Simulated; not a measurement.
CuAu:

```
CELL_PARAMETERS angstrom
1.44306 0.83315 4.25617
-1.44306 0.83315 4.25617
0.00000 -1.66630 4.25617
ATOMIC_POSITIONS crystal
Au 0.00000 0.00000 0.00000
Cu 0.50000 0.50000 0.50000
```

The cell comes from a database or a generator and needn't be the stable form of this composition.

| Quantity | Value |
| --- | --- |
| Program | unnamed code |
| Task | single point |
| Functional | PBE |
| Potentials or basis | all-electron LAPW, scalar-relativistic |
| Cutoff | 273 eV (chosen from the basis error) |
| Basis error allowed | 0.001 eV/atom |
| k mesh | 11 × 11 × 11 |
| Occupations | fermi-dirac, width 0.05 eV |
| Spin | no spin polarisation |

On this cell: pressure -0.4 GPa; largest force under 0.003 eV/Å; band gap on the k mesh none (metal or under the smearing width).

The same run follows on a disturbed copy (atoms moved at random, drawn with an rms of 0.05 Å):

```
Au Cu
1.0
     1.44306    0.83315    4.25617
    -1.44306    0.83315    4.25617
     0.00000   -1.66630    4.25617
Au Cu
1 1
Direct
  0.99828 0.01213 0.98768
  0.50074 0.50143 0.49993
```

**Question.** What changes?

**Answer.** The energy (extrapolated to zero smearing) moves by +1.1 meV/atom; pressure -0.3 GPa; largest force 0.139 eV/Å; band gap on the k mesh none (metal or under the smearing width).

Forces on the atoms (eV/Å):
```
Au   0.037 -0.053  0.124
Cu  -0.037  0.053 -0.124
```

Stress tensor (GPa, compression positive):
```
-0.89 -0.01  0.05
-0.01 -0.94 -0.02
 0.05 -0.02  0.91
```

Cost: of two timed runs behind this (PBE single point; inputs of 2 atoms), the shorter took 2.1 min of wall time and the longer 12 min, on one thread of Intel Xeon at 2.5 GHz (Skylake/Cascade Lake). Launch command: `dft run input.yaml --threads 1 --pin off --max-ram 3072MiB --backend cpu --events-out ev --progress --plain --runs-dir out`. The hosts were shared with other jobs. The program was a development build.
